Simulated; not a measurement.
## CaCd: do energies and stresses tell the same story?

Theory: DFT PBE, scalar-relativistic, plane waves, PAW.

Settings: cutoff 420 eV, Γ-centred mesh 12×12×12 on the computed 2-atom cell, Gaussian smearing of 0.10 eV; no spin polarisation.

Relaxed cell: Pm-3m, a = 3.848 Å, b = 3.848 Å, c = 3.848 Å, α = 90.00°, β = 90.00°, γ = 90.00°, 2 atoms in the primitive cell. Whether it is the stable form of this composition wasn't checked.

Energies at zero smearing and pressures from the stress tensor, at volumes with shape and atoms relaxed:
| V (Å³/atom) | E − E(first) (meV/atom) | P (GPa) |
| --- | --- | --- |
| 25.075 | 0.00 | 5.25 |
| 25.930 | -23.41 | 3.60 |
| 26.784 | -38.75 | 2.20 |
| 27.639 | -47.27 | 1.02 |
| 28.494 | -50.00 | 0.01 |
| 29.349 | -47.75 | -0.86 |
| 30.204 | -41.21 | -1.60 |
| 31.343 | -26.86 | -2.42 |

Task: Check P = −dE/dV between neighbouring volumes, and get the bulk modulus from the pressures alone.

Result: With 1 eV/Å³ = 160.2 GPa:
```json
{"middle V (Å³/atom)": "25.502", "−ΔE/ΔV (GPa)": "4.387", "mean P (GPa)": "4.428"}
{"middle V (Å³/atom)": "26.357", "−ΔE/ΔV (GPa)": "2.875", "mean P (GPa)": "2.903"}
{"middle V (Å³/atom)": "27.212", "−ΔE/ΔV (GPa)": "1.597", "mean P (GPa)": "1.611"}
{"middle V (Å³/atom)": "28.067", "−ΔE/ΔV (GPa)": "0.512", "mean P (GPa)": "0.513"}
{"middle V (Å³/atom)": "28.921", "−ΔE/ΔV (GPa)": "-0.422", "mean P (GPa)": "-0.426"}
{"middle V (Å³/atom)": "29.776", "−ΔE/ΔV (GPa)": "-1.225", "mean P (GPa)": "-1.230"}
{"middle V (Å³/atom)": "30.774", "−ΔE/ΔV (GPa)": "-2.017", "mean P (GPa)": "-2.012"}
```

The two differ by 0.04 GPa at most. The mean of two end pressures misses the average over a step by about ΔV² P″/12, up to 0.02 GPa here; with that taken off 0.02 GPa remains. Around V = 28.494 Å³/atom, the two neighbours give B = −V ΔP/ΔV = 28.494 × 1.88 / 1.710 = 31.3 GPa, against B0 = 31.0 GPa from the Birch–Murnaghan fit of the energies.

Wall time of the runs with 2 atoms in the input, where recorded: PBE single point (8 runs), 4 to 21 s each; PBE cell relaxation, 22 s. They ran on one thread of Arm Neoverse V1 (where recorded). Launch command of the longest: `dft run input.yaml --threads 1 --pin off --max-ram 2560MiB --backend cpu --events-out ev --progress --plain --runs-dir out`. Each time covers all that its run computed. Some hosts were shared, so the times are rough. The program was a development build.
